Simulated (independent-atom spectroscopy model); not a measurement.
**Ba₂CoMoO₆: microprobe k-ratios**

Material: Ba₂CoMoO₆, density 6.603 g/cm³ (from a cell in the Crystallography Open Database). Simulated microprobe data: single-scattering Monte Carlo (8000 tracks, Dirac elastic cross sections, Joy-Luo stopping), k-ratios against notional pure-element standards, absorption on the way out, no fluorescence or Coster-Kronig feeding. H to Be give no line. Absorption of lines under 1 keV comes from tables that are poor there, so their k-ratios are uncertain by tens of per cent; lines near an edge of the matrix are ill-defined too.

Beam 25 keV at normal incidence, take-off angle 40°.

| line | mass share (%) | k-ratio | k / mass fraction | escaping fraction | mean depth (nm) |
| --- | --- | --- | --- | --- | --- |
| Ba Lα | 52.3 | 0.467 | 0.89 | 0.83 | 570 |
| Co Kα | 11.2 | 0.103 | 0.92 | 0.85 | 530 |
| Mo Lα | 18.3 | 0.135 | 0.74 | 0.52 | 620 |
| O Kα | 18.3 | 0.0670 | 0.37 | 0.12 | 680 |

Run: 1.4 s of CPU time on 1 thread of Intel(R) Xeon(R) Processor @ 2.60GHz (shared host), peak memory 0.87 GiB. The time includes the standards where they had not yet been cached.
